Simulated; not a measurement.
**Al$_{2}$O$_{3}$ (P-6m2), a vibration from a frozen displacement**

Level of theory: DFT LDA, scalar-relativistic, plane waves, PAW. Cutoff 420 eV, Γ-centred 12×12×4 k-points, Gaussian smearing of 0.05 eV. No spin polarisation. Energies are free energies at this smearing, counted from the undisturbed cell; pressure is positive in compression.

The starting cell (relaxed at this level; this form isn't the usual structure):

```
Al O
1.0
     2.83811    0.00000    0.00000
    -1.41905    2.45787    0.00000
     0.00000    0.00000    9.33995
Al O
2 3
Direct
  0.00000 0.00000 0.14696
  0.00000 0.00000 0.85304
  0.33333 0.66667 0.21842
  0.66667 0.33333 0.00000
  0.33333 0.66667 0.78158
```

The cell holds layers and no dispersion correction was added, so their binding is poorly described.

Atom 4 (O) is moved by x along the Cartesian unit vector (0.000, 1.000, 0.000); the cell and all other atoms stay fixed. The cell's volume is 65.15 Å³; the moved atoms weigh 15.999 u together and the others 85.961 u.

| x (Å) | ΔE (meV/cell) | total force on the moved atoms along the move (eV/Å) | pressure (GPa) |
| --- | --- | --- | --- |
| -0.4500 | 402.20 | 1.8300 | 2.9183 |
| -0.3375 | 223.01 | 1.3555 | 1.7841 |
| -0.2250 | 97.12 | 0.8839 | 0.8523 |
| -0.1125 | 23.62 | 0.4265 | 0.2112 |
| 0.0000 | 0.00 | 0.0000 | -0.0299 |
| 0.1125 | 21.93 | -0.3819 | 0.2536 |
| 0.2250 | 84.31 | -0.7220 | 1.1854 |
| 0.3375 | 184.07 | -1.0551 | 2.8779 |
| 0.3938 | 248.59 | -1.2405 | 4.0415 |
| 0.4500 | 324.12 | -1.4529 | 5.4261 |

Question: What frequency belongs to this motion?

Answer: The force constant is k = −dF/dx = 3.593 eV/Å², from the parabola through x = -0.1125, 0 and 0.1125. In every cell the moved atoms swing against the rest, so the mass is μ = m₁m₂/(m₁ + m₂) = 13.489 u, and ν̃ = 521.5 cm⁻¹ × √(|k|/μ) = 269 cm⁻¹. The pattern needn't be a normal mode: ν̃² is then a weighted mean of the squared nonzero frequencies at the zone centre of this cell, taken without macroscopic field, so it lies between the lowest and the highest of them.

Question: How far does the harmonic law reach?

Answer: At x = -0.450 Å, kx²/2 = 363.78 meV against the computed 402.20 meV (+10.6 %): the well stiffens in this direction at large amplitude.

Cost: 10 runs of about 2.2 core-minutes in all, on Intel Xeon Platinum 8259CL (Skylake/Cascade Lake) (shared hosts).

The well is clearly lopsided: it stiffens for negative displacements, but for positive ones the energy stays below the harmonic value, 324.12 against 363.78 meV at the far end. Symmetry allows this, because the central oxygen sits in a trigonal prism of aluminium without an inversion centre, so a cubic term survives along this direction. A positive move takes the oxygen towards one prism edge, shortening two Al–O contacts and stretching four; a negative move does the reverse.

The contacts at rest are longer than a usual Al–O bond, so strengthening two of them probably offsets part of the cost of weakening the others. The restoring force steepens again at the largest positive displacements, which suggests that short-range repulsion is taking over. The higher pressure there, despite the lower energy, fits such close contacts.

The threefold axis makes the harmonic force constant equal for all in-plane directions, though not the anharmonicity. The restoring force shows resistance to this sublattice shift, but not stability against distortions that enlarge the cell.
